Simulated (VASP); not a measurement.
# BN in VASP: a series of runs

One slab, BN, is run at these levels: LDA, PBE+D3(BJ), PBE; tasks: relaxation of cell and atoms.

Program: VASP 6.6.1. These are calculated values, not measurements. Logs are shortened: lines on timing, memory, paths and dates and some standing lists are left out, and cuts for length are marked.

## Step 1: Starting point

The cell holds a slab with vacuum, 6 atoms: a = 2.498 Å, b = 2.498 Å, c = 24.636 Å, α = 90.00°, β = 90.00°, γ = 120.00°.

## Step 2: Relaxation of cell and atoms, LDA

File INCAR:

```
SYSTEM = BN
  PREC = Accurate
  ENCUT = 600
  EDIFF = 1E-6
  ISMEAR = 0
  SIGMA = 0.03
  LREAL = .False.
  LASPH = .True.
  NELM = 80
  ALGO = Normal
  ISIF = 3
  LWAVE = .False.
  LCHARG = .False.
  IBRION = 2
  NSW = 90
  EDIFFG = -0.01
  LATTICE_CONSTRAINTS = .TRUE. .TRUE. .FALSE.
  KPAR = 4
```

File KPOINTS:

```
Automatic mesh
0
Gamma
  15 15 1
  0 0 0
```

File POSCAR:

```
BN
1.0
    2.4982400000      0.0000000000      0.0000000000
   -1.2491200000      2.1635393000      0.0000000000
    0.0000000000      0.0000000000     24.6357000000
B N
3 3
Direct
    0.6666666700      0.3333333300      0.3653234900
    0.3333333300      0.6666666700      0.5000000000
    0.6666666700      0.3333333300      0.6346765100
    0.3333333300      0.6666666700      0.3653234900
    0.6666666700      0.3333333300      0.5000000000
    0.3333333300      0.6666666700      0.6346765100
```

Potentials or basis: VASP PAW LDA potentials, release 64 (B, N).

Launch:

```
> cat potpaw_LDA.64/B/POTCAR potpaw_LDA.64/N/POTCAR > POTCAR
> mpirun -np 4 vasp_std > vasp.out
```

OUTCAR:

```text
SYSTEM = BN
   PREC = Accurate
   ENCUT = 600
   EDIFF = 1E-6
   ISMEAR = 0
   LREAL = .False.
   LASPH = .True.
   NELM = 80
   ISIF = 3
   IBRION = 2
   NSW = 90
   EDIFFG = -0.01

 ion  position               nearest neighbor table
   1  0.667  0.333  0.365-   4 1.44   4 1.44   4 1.44
   2  0.333  0.667  0.500-   5 1.44   5 1.44   5 1.44
   3  0.667  0.333  0.635-   6 1.44   6 1.44   6 1.44
   4  0.333  0.667  0.365-   1 1.44   1 1.44   1 1.44
   5  0.667  0.333  0.500-   2 1.44   2 1.44   2 1.44
   6  0.333  0.667  0.635-   3 1.44   3 1.44   3 1.44

  LATTYP: Found a hexagonal cell.
 ALAT       =     2.4982400000
 C/A-ratio  =     9.8612223005

  Lattice vectors:

 A1 = (   2.4982400000,   0.0000000000,   0.0000000000)
 A2 = (  -1.2491200000,   2.1635393000,   0.0000000000)
 A3 = (   0.0000000000,   0.0000000000,  24.6357000000)

Analysis of symmetry for initial positions (statically):
=====================================================================
 Subroutine PRICEL returns:
 Original cell was already a primitive cell.

 Routine SETGRP: Setting up the symmetry group for a
 hexagonal supercell.

 Subroutine GETGRP returns: Found 12 space group operations
 (whereof 12 operations were pure point group operations)
 out of a pool of 24 trial point group operations.

The static configuration has the point symmetry D_3h.

Analysis of symmetry for dynamics (positions and initial velocities):
=====================================================================
 Subroutine PRICEL returns:
 Original cell was already a primitive cell.

 Routine SETGRP: Setting up the symmetry group for a
 hexagonal supercell.

 Subroutine GETGRP returns: Found 12 space group operations
 (whereof 12 operations were pure point group operations)
 out of a pool of 24 trial point group operations.

The dynamic configuration has the point symmetry D_3h.

 Subroutine INISYM returns: Found 12 space group operations
 (whereof 12 operations are pure point group operations),
 and found     1 'primitive' translations

----------------------------------------------------------------------------------------

                                     Primitive cell

  volume of cell :     133.1570

  direct lattice vectors                    reciprocal lattice vectors
     2.498240000  0.000000000  0.000000000     0.400281798  0.231102805  0.000000000
    -1.249120000  2.163539300  0.000000000     0.000000000  0.462205609  0.000000000
     0.000000000  0.000000000 24.635700000     0.000000000  0.000000000  0.040591499

  length of vectors
     2.498240000  2.498239996 24.635700000     0.462205608  0.462205609  0.040591499

  position of ions in fractional coordinates (direct lattice)
     0.666666670  0.333333330  0.365323490
     0.333333330  0.666666670  0.500000000
     0.666666670  0.333333330  0.634676510
     0.333333330  0.666666670  0.365323490
     0.666666670  0.333333330  0.500000000
     0.333333330  0.666666670  0.634676510

  ion indices of the primitive-cell ions
   primitive index   ion index
                 1           1
                 2           2
                 3           3
                 4           4
                 5           5
                 6           6

----------------------------------------------------------------------------------------

 KPOINTS: Automatic mesh

Automatic generation of k-mesh.
 Grid dimensions read from file:
 generate k-points for:   15   15    1

 Generating k-lattice:

  Cartesian coordinates                     Fractional coordinates (reciprocal lattice)
     0.026685453  0.015406854  0.000000000     0.066666667  0.000000000  0.000000000
     0.000000000  0.030813707  0.000000000     0.000000000  0.066666667  0.000000000
     0.000000000  0.000000000  0.040591499     0.000000000  0.000000000  1.000000000

  Length of vectors
     0.030813707  0.030813707  0.040591499

  Shift w.r.t. Gamma in fractional coordinates (k-lattice)
     0.000000000  0.000000000  0.000000000

 Subroutine IBZKPT returns following result:
 ===========================================

 Found     27 irreducible k-points:

 Following reciprocal coordinates:
            Coordinates               Weight
  0.000000  0.000000  0.000000      1.000000
  0.066667  0.000000  0.000000      6.000000
  0.133333  0.000000  0.000000      6.000000
  0.200000  0.000000  0.000000      6.000000
  0.266667  0.000000  0.000000      6.000000
  0.333333  0.000000  0.000000      6.000000
[... 16 lines left out ...]
  0.333333  0.200000  0.000000     12.000000
  0.400000  0.200000  0.000000      6.000000
 [... further k-points ...]
   k-points           NKPTS =     27   k-points in BZ     NKDIM =     27   number of bands    NBANDS=     16
   number of dos      NEDOS =    301   number of ions     NIONS =      6
   total plane-waves  NPLWV =  80000
   dimension x,y,z NGX =    20 NGY =   20 NGZ =  200
   dimension x,y,z NGXF=    40 NGYF=   40 NGZF=  400
   ions per type =               3   3
   NGX,Y,Z   is equivalent  to a cutoff of  13.31, 13.31, 13.50 a.u.
   NGXF,Y,Z  is equivalent  to a cutoff of  26.62, 26.62, 26.99 a.u.
 SYSTEM =  BN
   PREC   = accura    normal or accurate (medium, high low for compatibility)
   ISTART =      0    job   : 0-new  1-cont  2-samecut
   ICHARG =      2    charge: 1-file 2-atom 10-const
   ISPIN  =      1    spin polarized calculation?
   LNONCOLLINEAR =      F non collinear calculations
   LSORBIT =      F    spin-orbit coupling
   LASPH  =      T    aspherical Exc in radial PAW
   ENCUT  =  600.0 eV  44.10 Ry    6.64 a.u.   4.99  4.99 49.20*2*pi/ulx,y,z
   NELM   =     80;   NELMIN=  2; NELMDL= -5     # of ELM steps
   EDIFF  = 0.1E-05   stopping-criterion for ELM
   LREAL  =      F    real-space projection
   EDIFFG = -.1E-01   stopping-criterion for IOM
   NSW    =     90    number of steps for IOM
   IBRION =      2    ionic relax: 0-MD 1-quasi-New 2-CG
   NFREE  =      1    steps in history (QN), initial steepest desc. (CG)
   ISIF   =      3    stress and relaxation
   ISYM   =      2    0-nonsym 1-usesym 2-fastsym
   POTIM  = 0.5000    time-step for ionic-motion
   TEBEG  =    0.0;   TEEND  =   0.0 temperature during run
   PSTRESS=    0.0 pullay stress
   NELECT =      24.0000    total number of electrons
   NUPDOWN=      -1.0000    fix difference up-down
   EMIN   =  10.00;   EMAX   =-10.00  energy-range for DOS
   EFERMI =   0.00;   METHOD = LEGACY
   ISMEAR =     0;   SIGMA  =   0.03  broadening in eV -4-tet -1-fermi 0-gaus
   EFERMI_NEDOS =   21; number of points for ismear=-14 and -15
   IALGO  =     38    algorithm
   IMIX   =      4    mixing-type and parameters
     AMIX     =   0.40;   BMIX     =  1.00
     AMIX_MAG =   1.60;   BMIX_MAG =  1.00
  volume/ion in A,a.u.               =      22.19       149.76
  Fermi-wavevector in a.u.,A,eV,Ry     =   0.924749  1.747523 11.635173  0.855161
  Thomas-Fermi vector in A             =   2.050529
   LORBIT       =      0    0 simple, 1 ext, 2 COOP (PROOUT), +10 PAW based schemes
   GGA     = CA    functional components
   LHFCALC =     F    Hartree Fock is set to
   AEXX    =    0.0000 exact exchange contribution
   IVDW    =     0    specifies the selected vdW correction
   LEPSILON=     F    determine dielectric tensor
   LRPA    =     F    only Hartree local field effects (RPA)
 conjugate gradient relaxation of ions
 non-spin polarized calculation
 Gauss-broadening in eV      SIGMA  =   0.03
  energy-cutoff  :      600.00
  volume of cell :      133.16
 maximum number of plane-waves:      4511
 NGX is ok and might be reduce to    20
   NGX =  9   NGY =  9   NGZ = 99

--------------------------------------- Ionic step        1  -------------------------------------------

 number of electron      24.0000003 magnetization

 Free energy of the ion-electron system (eV)
  ---------------------------------------------------
  ext. energy  EPLUGINS =         0.00000000
  ---------------------------------------------------
  free energy    TOTEN  =       -57.81906422 eV

  energy without entropy =      -57.81906422  energy(sigma->0) =      -57.81906422

------------------------ aborting loop because EDIFF is reached ----------------------------------------

  FORCE on cell =-STRESS in cart. coord.  units (eV):
  Direction    XX          YY          ZZ          XY          YZ          ZX
  --------------------------------------------------------------------------------------
  -------------------------------------------------------------------------------------
  Total       -1.2722779     -1.2722779     -0.2019788     -0.0000000      0.0000000      0.0000000
  in kB      -15.3083614    -15.3083613     -2.4302582     -0.0000000      0.0000000      0.0000000
  external PRESSURE =     -11.0156603 kB  Pullay stress =       0.0000000 kB
[... 101 lines left out ...]
  FREE ENERGIE OF THE ION-ELECTRON SYSTEM (eV)
  ---------------------------------------------------
  free  energy   TOTEN  =       -57.8235327888 eV

  energy  without entropy=      -57.8235327888  energy(sigma->0) =      -57.82353279

[... ionic steps 4 to 20 ...]

--------------------------------------- Ionic step       21  -------------------------------------------

 number of electron      24.0000003 magnetization

------------------------ aborting loop because EDIFF is reached ----------------------------------------

  FORCE on cell =-STRESS in cart. coord.  units (eV):
  Direction    XX          YY          ZZ          XY          YZ          ZX
  --------------------------------------------------------------------------------------
  -------------------------------------------------------------------------------------
  Total        0.0080484      0.0080484     -0.1194243      0.0000000      0.0000000     -0.0000000
  in kB        0.0975127      0.0975127     -1.4469096      0.0000000      0.0000000     -0.0000000
  external PRESSURE =      -0.4172948 kB  Pullay stress =       0.0000000 kB
[... 65 lines left out ...]
  energy  without entropy=      -57.8246674365  energy(sigma->0) =      -57.82466744

--------------------------------------- Ionic step       23  -------------------------------------------

 number of electron      24.0000002 magnetization

 Free energy of the ion-electron system (eV)
  ---------------------------------------------------
  ext. energy  EPLUGINS =         0.00000000
  ---------------------------------------------------
  free energy    TOTEN  =       -57.82487003 eV

  energy without entropy =      -57.82487003  energy(sigma->0) =      -57.82487003

 E-fermi :  -2.5997     XC(G=0):  -4.6396

 val. band max:       -2.7474524527   @ k =   0.3333   0.3333   0.0000
 cond. band min:       1.4562624889   @ k =   0.4667   0.0667   0.0000
 fundamental gap:      4.2037149417
 Fermi energy:        -2.5996924335

 k-point     1 :       0.0000    0.0000    0.0000
  band No.  band energies     occupation
      1     -20.4405      2.00000
      2     -20.2979      2.00000
      3     -20.1788      2.00000
      4      -8.9842      2.00000
      5      -8.1733      2.00000
      6      -7.2775      2.00000
[... 8 lines left out ...]
     15       3.3721      0.00000
     16       4.0638      0.00000
[... 420 lines left out ...]
  band No.  band energies     occupation
      1     -16.8207      2.00000
      2     -16.7804      2.00000
      3     -16.7665      2.00000
      4     -11.2941      2.00000
      5     -11.2433      2.00000
      6     -11.2145      2.00000
[... 8 lines left out ...]
     15       2.3713      0.00000
     16       9.1401      0.00000

 [... further k-points ...]

------------------------ aborting loop because EDIFF is reached ----------------------------------------

  FORCE on cell =-STRESS in cart. coord.  units (eV):
  Direction    XX          YY          ZZ          XY          YZ          ZX
  --------------------------------------------------------------------------------------
  -------------------------------------------------------------------------------------
  Total       -0.0057044     -0.0057044     -0.0831143      0.0000000     -0.0000000      0.0000000
  in kB       -0.0691080     -0.0691080     -1.0069134      0.0000000     -0.0000000      0.0000000
  external PRESSURE =      -0.3817098 kB  Pullay stress =       0.0000000 kB
[... 21 lines left out ...]
  FREE ENERGIE OF THE ION-ELECTRON SYSTEM (eV)
  ---------------------------------------------------
  free  energy   TOTEN  =       -57.8248700273 eV

  energy  without entropy=      -57.8248700273  energy(sigma->0) =      -57.82487003

 reached required accuracy - stopping structural energy minimisation
```

Run time: 5.3 min. Hardware: 4 MPI ranks of Intel Xeon Platinum 8488C (Sapphire Rapids), shared host; peak memory 0.24 GiB.

Results:

```
Free energy                            : -57.8249 eV
Relaxed volume                         : 22.04 Å³/atom
Relaxed cell                           : a = 2.490 Å, b = 2.490 Å, c = 24.636 Å, α = 90.00°, β = 90.00°, γ = 120.00°
Space group after relaxing (to 0.05 Å) : P-6m2 (No. 187)
Energy gained by relaxing              : 1.0 meV/atom
Ionic steps                            : 23
Largest force after relaxing           : 0.009 eV/Å
Band gap on the k mesh                 : 4.20 eV, indirect (least direct gap 4.56 eV)
```

Forces in eV/Å, atoms in the order of the input:
```
B    0.000  0.000 -0.009
B    0.000  0.000  0.000
B    0.000  0.000  0.009
N    0.000  0.000  0.008
N    0.000  0.000  0.000
N    0.000  0.000 -0.008
```

The path:
| step | energy change (eV) | largest force (eV/Å) | pressure (GPa) | volume (Å³) |
| --- | --- | --- | --- | --- |
| 1 | 0.0000 | 0.0427 | -1.10 | 133.16 |
| 2 | 0.0130 | 0.0244 | 2.03 | 130.45 |
| 3 | -0.0045 | 0.0257 | -0.08 | 132.24 |
| 4 | -0.0045 | 0.0253 | -0.07 | 132.22 |
| 5 | -0.0045 | 0.0127 | -0.07 | 132.23 |
| 6 | -0.0045 | 0.0146 | -0.07 | 132.23 |
| 7 | -0.0045 | 0.0143 | -0.10 | 132.26 |
| 8 | -0.0045 | 0.0139 | -0.14 | 132.30 |
| 9 | -0.0045 | 0.0142 | -0.14 | 132.30 |
| 10 | -0.0045 | 0.0130 | -0.14 | 132.29 |
| 11 | -0.0046 | 0.0092 | -0.14 | 132.29 |
| 12 | -0.0046 | 0.0109 | -0.13 | 132.28 |
| 13 | -0.0047 | 0.0202 | -0.11 | 132.27 |
| 14 | -0.0049 | 0.0381 | -0.08 | 132.25 |
| 15 | -0.0050 | 0.0736 | -0.01 | 132.20 |
| 16 | -0.0050 | 0.0617 | -0.03 | 132.21 |
| 17 | -0.0050 | 0.0603 | -0.03 | 132.21 |
| 18 | -0.0051 | 0.0569 | -0.03 | 132.21 |
| 19 | -0.0052 | 0.0509 | -0.04 | 132.22 |
| 20 | -0.0055 | 0.0379 | -0.04 | 132.23 |
| 21 | -0.0057 | 0.0118 | -0.04 | 132.24 |
| 22 | -0.0056 | 0.0427 | -0.04 | 132.27 |
| 23 | -0.0058 | 0.0088 | -0.04 | 132.25 |

Final structure:
```cif
data_structure
_symmetry_space_group_name_H-M 'P 1'
_symmetry_Int_Tables_number 1
_cell_length_a 2.4897
_cell_length_b 2.4897
_cell_length_c 24.6357
_cell_angle_alpha 90.000
_cell_angle_beta 90.000
_cell_angle_gamma 120.000
_cell_volume 132.25
loop_
_atom_site_label
_atom_site_type_symbol
_atom_site_fract_x
_atom_site_fract_y
_atom_site_fract_z
_atom_site_occupancy
B1 B 0.66667 0.33333 0.36814 1
B2 B 0.33333 0.66667 0.50000 1
B3 B 0.66667 0.33333 0.63186 1
N1 N 0.33333 0.66667 0.36802 1
N2 N 0.66667 0.33333 0.50000 1
N3 N 0.33333 0.66667 0.63198 1
```

As with any semilocal functional, this LDA gap is likely too small. Zero-point motion and thermal expansion aren't in these numbers.

## Step 3: Relaxation of cell and atoms, LDA

This run uses another cell than the first one, of 22.04 Å³/atom, 0.993 times its volume.

INCAR, as its differences from that of step 2:

```diff
@@ -3,3 +3,3 @@
   ENCUT = 600
-  EDIFF = 1E-6
+  EDIFF = 1E-7
   ISMEAR = 0
@@ -15,3 +15,3 @@
   NSW = 90
-  EDIFFG = -0.01
+  EDIFFG = -0.005
   LATTICE_CONSTRAINTS = .TRUE. .TRUE. .FALSE.
```

KPOINTS is that of step 2.

File POSCAR:

```
BN                                      
1.0
    2.4897129331      0.0000000000      0.0000000000
   -1.2448564665      2.1561546435      0.0000000000
    0.0000000000      0.0000000000     24.6357000000
  B               N             
     3     3
Direct
     0.6666666699999979    0.3333333300000021    0.3681381958056260
     0.3333333300000021    0.6666666699999979    0.5000000000000000
     0.6666666699999979    0.3333333300000021    0.6318618041943740
     0.3333333300000021    0.6666666699999979    0.3680188362113419
     0.6666666699999979    0.3333333300000021    0.5000000000000000
     0.3333333300000021    0.6666666699999979    0.6319811637886581
```

Potentials or basis: VASP PAW LDA potentials, release 64 (B, N).

Launch:

```
> cat potpaw_LDA.64/B/POTCAR potpaw_LDA.64/N/POTCAR > POTCAR
> mpirun -np 4 vasp_std > vasp.out
```

Wall time 59 s (4 MPI ranks of Intel Xeon Platinum 8488C (Sapphire Rapids), shared host); peak memory 0.24 GiB.

Results (log left out):

- Free energy: -57.8241 eV
- Energy gained by relaxing: 0.0 meV/atom
- Ionic steps: 2
- Largest force after relaxing: 0.004 eV/Å
- Band gap on the k mesh: 4.21 eV, indirect (least direct gap 4.56 eV)

Forces on the atoms (eV/Å):
```
B    0.000  0.000  0.004
B    0.000  0.000  0.000
B    0.000  0.000 -0.004
N    0.000  0.000 -0.003
N    0.000  0.000  0.000
N    0.000  0.000  0.003
```

Final structure:
```cif
data_structure
_symmetry_space_group_name_H-M 'P 1'
_symmetry_Int_Tables_number 1
_cell_length_a 2.4897
_cell_length_b 2.4897
_cell_length_c 24.6357
_cell_angle_alpha 90.000
_cell_angle_beta 90.000
_cell_angle_gamma 120.000
_cell_volume 132.25
loop_
_atom_site_label
_atom_site_type_symbol
_atom_site_fract_x
_atom_site_fract_y
_atom_site_fract_z
_atom_site_occupancy
B1 B 0.66667 0.33333 0.36812 1
B2 B 0.33333 0.66667 0.50000 1
B3 B 0.66667 0.33333 0.63188 1
N1 N 0.33333 0.66667 0.36804 1
N2 N 0.66667 0.33333 0.50000 1
N3 N 0.33333 0.66667 0.63196 1
```

Levels at points of the mesh, in eV from the valence-band top:
```csv
k point,band 8,band 9,band 10,band 11,band 12,band 13,band 14,band 15,band 16
"(0.00, 0.00, 0.00)",-1.34,-1.32,-1.32,-1.31,-1.31,4.90,5.31,6.22,6.84
```

Expect the measured gap to be larger: semilocal functionals such as LDA lack the derivative discontinuity.

(Continued in part 2 of 2.)
